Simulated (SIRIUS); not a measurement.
Input of a SIRIUS 7.12.0 run:

The input sirius.json:

```json
{
  "control": {
    "processing_unit": "cpu",
    "verbosity": 2,
    "num_bands_to_print": 46,
    "print_forces": true,
    "print_stress": true
  },
  "parameters": {
    "electronic_structure_method": "pseudopotential",
    "xc_functionals": ["XC_GGA_X_PBE_SOL", "XC_GGA_C_PBE_SOL"],
    "gk_cutoff": 8.4,
    "pw_cutoff": 16.8,
    "ngridk": [7, 7, 2],
    "shiftk": [0, 0, 0],
    "smearing": "fermi_dirac",
    "smearing_width": 0.0018374661,
    "num_bands": 46,
    "num_mag_dims": 0,
    "num_dft_iter": 100,
    "energy_tol": 1e-08,
    "density_tol": 1e-06
  },
  "iterative_solver": {
    "type": "davidson",
    "min_tolerance": 1e-10
  },
  "mixer": {
    "type": "anderson",
    "beta": 0.7,
    "max_history": 8
  },
  "settings": {
    "tol_ne": 1e-10,
    "pseudo_grid_cutoff": 6.5
  },
  "unit_cell": {
    "lattice_vectors": [
      [4.472603791764, -6.999829024533, 0.0],
      [4.472603791764, 6.999829024533, 0.0],
      [0.0, 0.0, 26.348451355657]
    ],
    "atom_coordinate_units": "lattice",
    "atom_types": ["Hg", "I"],
    "atom_files": {
      "I": "I.json",
      "Hg": "Hg.json"
    },
    "atoms": {
      "Hg": [
        [0.3414, 0.6586, 0.5039],
        [0.6586, 0.3414, 0.0039]
      ],
      "I": [
        [0.5931, 0.4069, 0.3711],
        [0.4069, 0.5931, 0.8711],
        [0.0894, 0.9106, 0.6368],
        [0.9106, 0.0894, 0.1368]
      ]
    }
  }
}
```

Potentials or basis: PseudoDojo 0.4.1 PBEsol standard (scalar relativistic).

Run with:

```sh
$ upf_to_json I.upf
$ upf_to_json Hg.upf
$ OMP_NUM_THREADS=4 sirius.scf --input=sirius.json --output=out.json --task=0
```

Problem. Estimate the pressure.

Solution. -0.2 GPa.

Problem. What does it give for the largest force?

Solution. 0.114 eV/Å.

Stress tensor (GPa, compression positive):
```
-0.28  0.00  0.00
 0.00  0.07  0.00
 0.00  0.00 -0.24
```

Caveat: this functional lacks dispersion, which binds the layers, so the pressure and a relaxed spacing across them are unreliable.

Run time: the PBEsol single point behind this (6 atoms in its input) took 2.8 min of wall time on 4 threads of Intel Xeon Platinum 8375C (Ice Lake). The host was shared with other jobs, which can slow a run.
